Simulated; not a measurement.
## LaSF

Computed with an electronic-structure code (plane waves, PAW, 420 eV cutoff): PBE with spin–orbit coupling, two-component spinors, Γ-centred 6×6×4 mesh, 0.05 eV Gaussian smearing; PAW files: the program's generated set soft_2.

```xyz
6
Lattice="4.0584 0.0000 0.0000 0.0000 4.0584 0.0000 0.0000 0.0000 7.0190" Properties=species:S:1:pos:R:3 pbc="T T T"
La    2.0292    0.0000    1.6261
La    0.0000    2.0292    5.3930
S     2.0292    0.0000    4.5588
S     0.0000    2.0292    2.4603
F     0.0000    0.0000    0.0000
F     2.0292    2.0292    0.0000
```

The chain of runs began from a cell as deposited in COD, expanded in volume.

Cell and atoms are those of this level's equilibrium.

The cell has space group P4/nmm (read at 0.01 Å). In it the stress is -0.04, -0.04, 0.08, 0.00, 0.00, 0.00 GPa, so the shape isn't fully relaxed, and the largest force component 0.004 eV/Å. Each change below starts from this cell, without further relaxation. Stress is in GPa, positive in compression, in the order xx, yy, zz, yz, xz, xy; energies are counted from the cell above.

Problem. One atom was moved along a Cartesian axis, and these forces appeared. Which atom, and about how far?
```
atom  Fx (eV/Å)     Fy      Fz
 La1     -0.085  0.000   0.003
 La2      0.003  0.000  -0.002
  S3      0.008  0.000   0.004
  S4      0.045  0.000  -0.003
  F5      0.019  0.000  -0.001
  F6      0.011  0.000   0.000
```

Solution. Atom 1 (La) is moved by 0.02 Å along x; the energy changes by 0.9 meV per cell.

Problem. What stress follows from an engineering strain of -2 % in xz, atoms carried along?

Solution. -0.01, -0.02, 0.13, 0.00, 0.88, 0.00 GPa; the energy changes by 6.3 meV per cell. The gap on the mesh goes from 1.45 eV to 1.43 eV.
```tsv
atom	Fx (eV/Å)	Fy	Fz
La1	0.007	0.000	0.007
La2	-0.007	0.000	-0.007
S3	-0.008	0.000	0.003
S4	0.008	0.000	-0.003
F5	0.036	0.000	-0.001
F6	-0.036	0.000	0.001
```
The change of the stress over the strain gives a clamped-atom stiffness of about 44 GPa for this component.
In a harmonic crystal the energy would rise by V(½Cε² − σ₀ε), with σ₀ the stress of the unstrained cell, = 6.4 meV, which matches.

Kohn–Sham gaps of semilocal functionals lie under measured ones, often by a third or more.

The recoil forces follow the bond directions. When La1 moves along x, S4 takes the largest share, 0.045 eV/Å, because its bonds to La1 run obliquely within the sulfide double layer and are stretched or compressed. S3 lies directly along z from La1, so the same motion only bends that contact, and it feels 0.008 eV/Å. The fluorides differ likewise: F5 has its La1 neighbours in the xz plane, F6 in the yz plane. The larger total on S4 doesn't make La–S the stiffer bond, since it sums over more periodic neighbours than that on F5.

Under shear the strongest forces fall on the fluorides, equal and opposite as inversion requires. Letting the atoms follow these forces would lower the stiffness below 44 GPa. The gap barely responds, which suggests that the mainly S 3p valence edge and La 5d conduction edge expected for this compound shift little relative to each other. A single shear component doesn't establish how easily the layers slide or cleave.

Timing: 3 timed runs behind this (inputs of 6 atoms) took 49 to 75 s of wall time each, on 4 threads of Intel Xeon Platinum 8259CL (Skylake/Cascade Lake). Launch command: `dft run input.yaml --threads 4 --pin off --max-ram 8192MiB --backend cpu --events-out ev --progress --plain --runs-dir out`. The hosts were shared with other jobs. The program was a development build.
